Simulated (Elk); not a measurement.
**Core holes on Hg in LaHg**

```xyz
4
Lattice="0.0000 3.8640 3.8640 3.8640 0.0000 3.8640 3.8640 3.8640 0.0000" Properties=species:S:1:pos:R:3 pbc="T T T"
La    1.9320    1.9320    1.9320
La    5.7960    5.7960    5.7960
Hg    0.0000    0.0000    0.0000
Hg    3.8640    3.8640    3.8640
```

The cell is entry 1537926 of the Crystallography Open Database, unrelaxed.

Computed with Elk 11.2.3 (with local patches); functional LDA, scalar-relativistic. Settings: a Γ-centred 6×6×6 k mesh, Fermi–Dirac smearing of 0.082 eV, R·Kmax = 7, lmax = 8, sphere radii La 3.00, Hg 3.00 bohr, no spin polarisation. Methods: all-electron APW+lo with Dirac cores.

Spin–orbit coupling is left out of the bands (the Dirac cores keep it), which matters for the heavy atoms. Elk's basis wasn't converged run by run.

Part or all of an electron is taken from a core state of atom 3 (Hg) and put into the lowest empty bands, so the cell stays neutral. The hole repeats at 5.5 Å and is shared by both spins, which makes its energy higher than that of a spin-polarised hole, most of all for deep s shells.

```csv
hole,ground-state level below the Fermi level (eV),ΔE per electron (eV),level below the new Fermi level (eV),valence charge drawn into the sphere (e)
0.50 in 4f7/2,91.76,?,99.60,0.385
1.00 in 4f7/2,91.76,99.61,107.84,0.775
```

(1) What belongs in the row "0.50 in 4f7/2", column "ΔE per electron (eV)"?

(2) Which two entries should agree by Slater's transition-state argument, and do they?

Results:

(1) 95.61.

(2) The level at half a hole and the energy of the whole hole: 99.60 against 99.61 eV, a difference of -0.01 eV. The whole hole costs 7.9 eV more than the depth of the ground-state level.

Cost: 3 timed runs behind this (inputs of 4 atoms) took 38 to 62 s of wall time each, on one thread of Arm Neoverse V1. Launch command: `OMP_NUM_THREADS=1 elk`. The hosts were shared with other jobs, which can slow a run.
